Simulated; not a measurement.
Take a crystal in which Hf has been replaced by Ta on all its sites, with the cell rescaled by a rough guess (in some cases also distorted within its space group) and nothing relaxed:

```xyz
4
Lattice="-2.0121 2.0121 4.5307 2.0121 -2.0121 4.5307 2.0121 2.0121 -4.5307" Properties=species:S:1:pos:R:3 pbc="T T T"
Ta    0.0000    0.0000    0.0000
Al    0.0000    0.0000    4.5307
Al    0.0000    2.0121    2.2654
Al    2.0121    0.0000    2.2654
```

Computed with an electronic-structure code, DFT PBE, scalar-relativistic, plane waves, PAW.

Cutoff 420 eV; k points 14×14×14 on the computed 4-atom cell (Γ-centred); Gaussian smearing, width 0.10 eV; no spin polarisation.

(1) Will this cell want to expand or contract, and how hard?

(2) Is it a metal on this mesh?

(3) What is its energy against the elements in their standard states?

Spin-orbit coupling is left out, which matters for the bands of heavy elements.

Results:

(1) The pressure is -13.7 GPa (positive in compression), so the cell would contract.

(2) Yes, a band crosses the Fermi level.

(3) -0.197 eV/atom at this unrelaxed geometry, with the elements in the same functional.

Cost: 3 timed runs behind this took 1.9 to 19 s of wall time each, on one thread (processor not recorded). Among them: PBE single point, 19 s. The program was a development build.
